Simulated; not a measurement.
**ScAlCO (database structure): how the settings move a single-point run**

How sensitive is a single-point run of ScAlCO (database structure) to its settings? A reference run comes first, then three runs with altered input.

Method: reference: DFT PBE, plane waves, PAW, scalar-relativistic, no spin polarisation.

1 further run of the same task is left out (it didn't finish).

**1. Starting point**

It takes space group R-3m (No. 166, trigonal). The conventional cell has a = 3.256 Å, b = 3.256 Å, c = 30.077 Å, α = 90.00°, β = 90.00°, γ = 120.00°. Sc (site symmetry -3m) is surrounded by 6 C at 2.38 Å. Around Sc (site symmetry -3m) lie 6 O at 2.13 Å. Around Al (site symmetry 3m) lie 1 O at 1.84 Å and 3 C at 2.01 Å. O (site symmetry 3m) has 1 Al at 1.84 Å and 3 Sc at 2.13 Å as nearest neighbours. C (site symmetry 3m) is surrounded by 3 Al at 2.01 Å and 3 Sc at 2.38 Å.

Coordinates:

```cif
data_structure
_symmetry_space_group_name_H-M 'P 1'
_symmetry_Int_Tables_number 1
_cell_length_a 3.2557
_cell_length_b 3.2557
_cell_length_c 10.2005
_cell_angle_alpha 99.183
_cell_angle_beta 99.183
_cell_angle_gamma 60.000
_cell_volume 92.03
loop_
_atom_site_label
_atom_site_type_symbol
_atom_site_fract_x
_atom_site_fract_y
_atom_site_fract_z
_atom_site_occupancy
Sc1 Sc 0.00000 0.00000 0.00000 1
Sc2 Sc 0.50000 0.50000 0.50000 1
Al1 Al 0.73919 0.73919 0.21757 1
Al2 Al 0.26081 0.26081 0.78243 1
O1 O 0.19972 0.19972 0.59916 1
O2 O 0.80028 0.80028 0.40084 1
C1 C 0.61816 0.61816 0.85448 1
C2 C 0.38184 0.38184 0.14552 1
```

**2. The reference run**

input.yaml reads:

```yaml
crystal:
  lattice:
    - [1.62786, 2.81953, 0.0]
    - [-1.62786, 2.81953, 0.0]
    - [0.0, -1.879687, 10.025798]
  atoms:
    - { symbol: Sc, position: [0.0, 0.0, 0.0] }
    - { symbol: Sc, position: [0.5, 0.5, 0.5] }
    - { symbol: Al, position: [0.73919, 0.73919, 0.21757] }
    - { symbol: Al, position: [0.26081, 0.26081, 0.78243] }
    - { symbol: O, position: [0.19972, 0.19972, 0.59916] }
    - { symbol: O, position: [0.80028, 0.80028, 0.40084] }
    - { symbol: C, position: [0.61816, 0.61816, 0.85448] }
    - { symbol: C, position: [0.38184, 0.38184, 0.14552] }
  symmetry: { tolerance: 0.0003 }
kpoints:
  mp_grid: { grid: [6, 6, 6], shift: [0, 0, 0] }
magnetization:
  spin_polarized: false
scf:
  occupations: { method: fermi_dirac }
hamiltonian:
  pseudopotentials: { kind: paw }
  xc: pbe
basis:
  ecutwfc: 420
output:
  forces: true
  stress: true
  eigenvalues: true
```

Launch:

```bash
dft run input.yaml --threads 1 --pin off --max-ram 2560MiB --backend cpu --events-out ev --progress --plain --runs-dir out
```

Standard output, cut to the lines that bear on the results:

```text
Warning: crystal.lattice misses the space group found at crystal.symmetry.tolerance 3.0e-4 in a digit that the deck types, which is why this is a warning: making the lattice exact moves one of its numbers by a whole unit of that number's last typed decimal, or more. The operation that it [...]
Warning: RAYON_NUM_THREADS=1 ignored (pool sized by the plan → 1); use --threads N
[...]
Pseudopotentials: kind: paw
Pseudopotential: Sc, paw, valence charge 11, recommended cutoff 420 eV (normal), Sc.paw
Pseudopotential: Al, paw, valence charge 3, recommended cutoff 420 eV (normal), Al.paw
Pseudopotential: O, paw, valence charge 6, recommended cutoff 420 eV (normal), O.paw
Pseudopotential: C, paw, valence charge 4, recommended cutoff 420 eV (normal), C.paw
Functional definition: PBE
[...]
Crystal: 8 atoms, lattice volume = 92.033 Å³
Basis set: ecut = 420 eV, 1833 PW (Γ), exchange–correlation on 48×48×144 points (8 copies of the dense FFT grid, shifted against one another)
Bands: 32, of which v1, the nominal top of the filled ones, is band 24 counted from 1 (23 counted from 0)
Symmetry: 12 space group operations
Space group: R-3m (ITA 166), of the structure as read, at distance tolerance 1.4e-3 Å
k-points: 32 of 216
[...]
SCF iter   1: F=—  HF=-6991.946575 eV  |F-HF|=—  |Δ(HF+E_count)|=         —  Δρ=2.53e-3  dr2=7.22e-3  ethr=1.77e-3  ⟨swp⟩=6.0  Hψ=4619  notcnv=0
[...]
SCF iter   7: F=-6991.945498 eV  HF=-6991.945498 eV  |F-HF|=2.03e-9  |Δ(HF+E_count)|=   4.17e-8  Δρ=3.66e-6  dr2=1.40e-8  ethr=2.08e-10  ⟨swp⟩=2.9  Hψ=3424  notcnv=0
[...]
SCF converged after 7 iterations
Free energy (F): -6991.945498 eV
[...]
E sigma→0 (E₀):  -6991.940241 eV
Entropy (-TS):   -0.010513 eV (-1.314 meV/atom)
Fermi energy:    11.013090 eV
[...]
--- Forces (eV/Å), atoms counted from 1 ---
  atom   1  Sc    -0.00000000    -0.00000000     0.00000000
  atom   2  Sc     0.00000000     0.00000000     0.00000000
  atom   3  Al     0.00000000     0.00000000    -0.19642845
  atom   4  Al     0.00000000    -0.00000000     0.19642845
  atom   5  O     -0.00000000    -0.00000000     0.02537737
  atom   6  O     -0.00000000     0.00000000    -0.02537737
  atom   7  C      0.00000000    -0.00000000     0.05862299
  atom   8  C     -0.00000000     0.00000000    -0.05862299
[...]
--- Stress (GPa, compression-positive) ---
        4.619280      -0.000000      -0.000000
        0.000000       4.619280       0.000000
        0.000000       0.000000       3.690171
  P = ⅓ Tr σ = 4.3096 GPa (43.096 kbar)
--- Band table (eV; the first three rows and the last of 32) ---
[...]
```

Run time: 4.8 s. Hardware: 1 thread of Arm Neoverse V2, shared host; peak memory 0.39 GiB.

**3. Variant: xc r2scan**

Changes to input.yaml since step 2:

```diff
@@ -23,3 +23,3 @@
   pseudopotentials: { kind: paw }
-  xc: pbe
+  xc: r2scan
 basis:
```

Launch:

```bash
dft run input.yaml --threads 1 --pin off --max-ram 2560MiB --backend cpu --events-out ev --progress --plain --runs-dir out
```

Standard output, cut to the lines that bear on the results:

```text
Warning: crystal.lattice misses the space group found at crystal.symmetry.tolerance 3.0e-4 in a digit that the deck types, which is why this is a warning: making the lattice exact moves one of its numbers by a whole unit of that number's last typed decimal, or more. The operation that it [...]
Warning: basis.ecutwfc = 420 eV is below the records' recommended 500 eV, and the density's cutoff is lower with it unless basis.ecutrho_ratio is high enough to keep the records' density cutoff: compare with a run at a higher cutoff
Warning: RAYON_NUM_THREADS=1 ignored (pool sized by the plan → 1); use --threads N
[...]
Pseudopotentials: kind: paw
Pseudopotential: Sc, paw, valence charge 11, recommended cutoff 500 eV (meta_gga), Sc.paw
Pseudopotential: Al, paw, valence charge 3, recommended cutoff 500 eV (meta_gga), Al.paw
Pseudopotential: O, paw, valence charge 6, recommended cutoff 500 eV (meta_gga), O.paw
Pseudopotential: C, paw, valence charge 4, recommended cutoff 500 eV (meta_gga), C.paw
Functional definition: r2SCAN
[...]
Crystal: 8 atoms, lattice volume = 92.033 Å³
[...]
k-points: 32 of 216
[...]
SCF iter   1: F=—  HF=-7012.416313 eV  |F-HF|=—  |Δ(HF+E_count)|=         —  Δρ=1.33e-2  dr2=2.25e-1  dr2_τ=4.98e-1  ethr=1.77e-3  ⟨swp⟩=6.0  Hψ=4624  notcnv=0
[...]
SCF iter   8: F=-7012.625757 eV  HF=-7012.625757 eV  |F-HF|=1.32e-9  |Δ(HF+E_count)|=   1.14e-7  Δρ=3.16e-6  dr2=1.10e-8  dr2_τ=8.62e-10  ethr=2.08e-10  ⟨swp⟩=5.7  Hψ=3611  notcnv=0
[...]
SCF converged after 8 iterations
Free energy (F): -7012.625757 eV
[...]
E sigma→0 (E₀):  -7012.623491 eV
Entropy (-TS):   -0.004533 eV (-0.567 meV/atom)
Fermi energy:    11.096754 eV
[...]
--- Forces (eV/Å), atoms counted from 1 ---
  atom   1  Sc     0.00000000    -0.00000000     0.00000000
  atom   2  Sc     0.00000000     0.00000000     0.00000000
  atom   3  Al    -0.00000000     0.00000000    -0.06773423
  atom   4  Al     0.00000000    -0.00000000     0.06773423
  atom   5  O     -0.00000000    -0.00000000     0.08879780
  atom   6  O     -0.00000000     0.00000000    -0.08879780
  atom   7  C     -0.00000000     0.00000000    -0.04985254
  atom   8  C      0.00000000    -0.00000000     0.04985254
[...]
--- Stress (GPa, compression-positive) ---
        2.082480       0.000000       0.000000
       -0.000000       2.082480       0.000000
        0.000000       0.000000       0.817242
  P = ⅓ Tr σ = 1.6607 GPa (16.607 kbar)
--- Band table (eV; the first three rows and the last of 32) ---
[...]
```

Run time: 9.8 s. Hardware: 1 thread of Arm Neoverse V2, shared host; peak memory 0.56 GiB.

Total energies don't compare across a change of functional; the pressure goes from 4.3 to 1.7 GPa, the gap on the mesh goes from 0.34 to 0.59 eV and the largest force goes from 0.20 to 0.09 eV/Å. The cutoff is under what these potentials recommend, as the log warns, so basis error is mixed in. Cost: 8 SCF cycles against 7, 9.8 s against 4.8 s.

**4. Variant: mixing.algorithm anderson, mixing.beta 0.2, chi_scale 0.1**

Changes to input.yaml since step 2:

```diff
@@ -21,2 +21,4 @@
   occupations: { method: fermi_dirac }
+  mixing: { algorithm: anderson, beta: 0.2 }
+  initial_density: { chi_scale: 0.1 }
 hamiltonian:
```

Launch:

```bash
dft run input.yaml --threads 1 --pin off --max-ram 2560MiB --backend cpu --events-out ev --progress --plain --runs-dir out
```

Standard output, cut to the lines that bear on the results:

```text
Warning: crystal.lattice misses the space group found at crystal.symmetry.tolerance 3.0e-4 in a digit that the deck types, which is why this is a warning: making the lattice exact moves one of its numbers by a whole unit of that number's last typed decimal, or more. The operation that it [...]
Warning: RAYON_NUM_THREADS=1 ignored (pool sized by the plan → 1); use --threads N
[...]
Pseudopotentials: kind: paw
Pseudopotential: Sc, paw, valence charge 11, recommended cutoff 420 eV (normal), Sc.paw
Pseudopotential: Al, paw, valence charge 3, recommended cutoff 420 eV (normal), Al.paw
Pseudopotential: O, paw, valence charge 6, recommended cutoff 420 eV (normal), O.paw
Pseudopotential: C, paw, valence charge 4, recommended cutoff 420 eV (normal), C.paw
Functional definition: PBE
[...]
Crystal: 8 atoms, lattice volume = 92.033 Å³
Basis set: ecut = 420 eV, 1833 PW (Γ), exchange–correlation on 48×48×144 points (8 copies of the dense FFT grid, shifted against one another)
[...]
SCF converged after 19 iterations
Stability not checked: this state was not tested for a lower state beside it, because the mixer in use, unlike msr1, does not test its closes by its own steps (another_mixer; see scf.mixing.algorithm and scf.lower_state_search)
Free energy (F): -6991.945498 eV
[...]
E sigma→0 (E₀):  -6991.940242 eV
Entropy (-TS):   -0.010513 eV (-1.314 meV/atom)
Fermi energy:    11.013026 eV
[...]
--- Forces (eV/Å), atoms counted from 1 ---
  atom   1  Sc     0.00000000     0.00000000     0.00000000
  atom   2  Sc    -0.00000000     0.00000000     0.00000000
  atom   3  Al    -0.00000000     0.00000000    -0.19639413
  atom   4  Al     0.00000000    -0.00000000     0.19639413
  atom   5  O      0.00000000    -0.00000000     0.02538736
  atom   6  O      0.00000000     0.00000000    -0.02538736
  atom   7  C      0.00000000    -0.00000000     0.05868845
  atom   8  C      0.00000000     0.00000000    -0.05868845
[...]
--- Stress (GPa, compression-positive) ---
        4.619087       0.000000      -0.000000
       -0.000000       4.619087       0.000000
       -0.000000       0.000000       3.689676
  P = ⅓ Tr σ = 4.3093 GPa (43.093 kbar)
--- Band table (eV; the first three rows and the last of 32) ---
[...]
```

Wall time 11 s (1 thread of Arm Neoverse V2, shared host); peak memory 0.37 GiB.

With the changed mixing and start the energy agrees within 0.5 meV/atom. Cost: 19 SCF cycles against 7, 11 s against 4.8 s.

**5. Changing settings: mp_grid.grid [5, 5, 5], occupations.method cold, occupations.width 0.15, xc lda**

Changes to input.yaml since step 2:

```diff
@@ -16,3 +16,3 @@
 kpoints:
-  mp_grid: { grid: [6, 6, 6], shift: [0, 0, 0] }
+  mp_grid: { grid: [5, 5, 5], shift: [0, 0, 0] }
 magnetization:
@@ -20,6 +20,6 @@
 scf:
-  occupations: { method: fermi_dirac }
+  occupations: { method: cold, width: 0.15 }
 hamiltonian:
   pseudopotentials: { kind: paw }
-  xc: pbe
+  xc: lda
 basis:
```

Launch:

```bash
dft run input.yaml --threads 1 --pin off --max-ram 2560MiB --backend cpu --events-out ev --progress --plain --runs-dir out
```

Standard output, cut to the lines that bear on the results:

```text
Warning: crystal.lattice misses the space group found at crystal.symmetry.tolerance 3.0e-4 in a digit that the deck types, which is why this is a warning: making the lattice exact moves one of its numbers by a whole unit of that number's last typed decimal, or more. The operation that it [...]
Warning: RAYON_NUM_THREADS=1 ignored (pool sized by the plan → 1); use --threads N
[...]
Pseudopotentials: kind: paw
Pseudopotential: Sc, paw, valence charge 11, recommended cutoff 420 eV (normal), Sc.paw
Pseudopotential: Al, paw, valence charge 3, recommended cutoff 420 eV (normal), Al.paw
Pseudopotential: O, paw, valence charge 6, recommended cutoff 420 eV (normal), O.paw
Pseudopotential: C, paw, valence charge 4, recommended cutoff 420 eV (normal), C.paw
Functional definition: SPW92
[...]
Crystal: 8 atoms, lattice volume = 92.033 Å³
Basis set: ecut = 420 eV, 1833 PW (Γ)
Bands: 32, of which v1, the nominal top of the filled ones, is band 24 counted from 1 (23 counted from 0)
Symmetry: 12 space group operations
Space group: R-3m (ITA 166), of the structure as read, at distance tolerance 1.4e-3 Å
k-points: 19 of 125
[...]
WARN: on these k-points the computed levels leave a gap of 0.3648 eV at the electron count, 2.4 widths of the cold smearing (0.1500 eV); against the step filling of these same bands (every level under the gap full, every level over it empty) smearing changes F+E_penalty+E_count by +1.928 [...]
Free energy (F): -6809.581814 eV
[...]
E sigma→0 (E₀):  -6809.582423 eV
Entropy (-TS):   0.001828 eV (0.229 meV/atom)
Fermi energy:    10.687231 eV
Step filling:    the computed levels leave a gap of 0.3648 eV = 2.4 smearing widths at the electron count; against every level under it full and every level over it empty, smearing changes F+E_penalty+E_count by +1.928 meV and its σ→0 estimate by +1.318 meV
[...]
--- Forces (eV/Å), atoms counted from 1 ---
  atom   1  Sc     0.00000000     0.00000000     0.00000000
  atom   2  Sc     0.00000000     0.00000000     0.00000000
  atom   3  Al    -0.00000000     0.00000000    -0.17000522
  atom   4  Al     0.00000000    -0.00000000     0.17000522
  atom   5  O      0.00000000     0.00000000    -0.12941807
  atom   6  O      0.00000000    -0.00000000     0.12941807
  atom   7  C     -0.00000000    -0.00000000     0.16020917
  atom   8  C     -0.00000000     0.00000000    -0.16020917
[...]
--- Stress (GPa, compression-positive) ---
       -4.351724       0.000000       0.000000
        0.000000      -4.351724       0.000000
       -0.000000       0.000000      -6.080084
  P = ⅓ Tr σ = -4.9278 GPa (-49.278 kbar)
--- Band table (eV; the first three rows and the last of 19) ---
[...]
```

Wall time 2.7 s (1 thread of Arm Neoverse V2, shared host); peak memory 0.35 GiB.

After a change of functional the difference of the totals has no physical meaning; the pressure goes from 4.3 to -4.9 GPa, the gap on the mesh goes from 0.34 to 0.36 eV and the largest force goes from 0.20 to 0.17 eV/Å. The k-point mesh and smearing changed too. Cost: 2.7 s against 4.8 s.

**6. Comparison**

| run | ending | energy change | pressure (GPa) | gap (eV) | force (eV/Å) | cycles | time |
| --- | --- | --- | --- | --- | --- | --- | --- |
| reference | converged | 0 | 4.3 | 0.34 | 0.20 | 7 | 4.8 s |
| 1: xc r2scan | converged | not comparable | 1.7 | 0.59 | 0.09 | 8 | 9.8 s |
| 2: mixing.algorithm anderson, mixing.beta 0.2, chi_scale 0.1 | converged | 0.0 meV/atom | 4.3 | 0.34 | 0.20 | 19 | 11 s |
| 3: mp_grid.grid [5, 5, 5], occupations.method cold, occupations.width 0.15, xc lda | converged | not comparable | -4.9 | 0.36 | 0.17 | 7 | 2.7 s |

Residual by cycle in the longest SCF loop of each run; runs are numbered as in the table. The quantity is the density residual dr2, in eV.

| cycle | reference | run 1 | run 2 | run 3 |
| --- | --- | --- | --- | --- |
| 1 | 0.00722 | 0.225 | 2.1e3 | 0.11 |
| 3 | 2.3e-4 | 0.00278 | 39.1 | 0.00129 |
| 4 | 9.3e-6 | 4.0e-4 | 13.8 | 3.4e-5 |
| 6 | 3.2e-7 | 2.4e-6 | 1.59 | 1.3e-7 |
| 8 | - | 1.1e-8 | 0.29 | - |
| 9 | - | - | 0.0995 | - |
| 11 | - | - | 0.00861 | - |
| 12 | - | - | 0.00253 | - |
| 14 | - | - | 4.3e-5 | - |
| 16 | - | - | 1.2e-6 | - |
| 17 | - | - | 3.1e-7 | - |
| 19 | - | - | 1.5e-8 | - |

**Reading.** «mixing.algorithm anderson, mixing.beta 0.2, chi_scale 0.1» leaves the energy as it was. Run 1 ran under the cutoff that the potentials recommend, as the log warns, so basis error is mixed into its values. Of the variants the dearest is «mixing.algorithm anderson, mixing.beta 0.2, chi_scale 0.1» (11 s), the cheapest «mp_grid.grid [5, 5, 5], occupations.method cold, occupations.width 0.15, xc lda» (2.7 s), on a shared host.
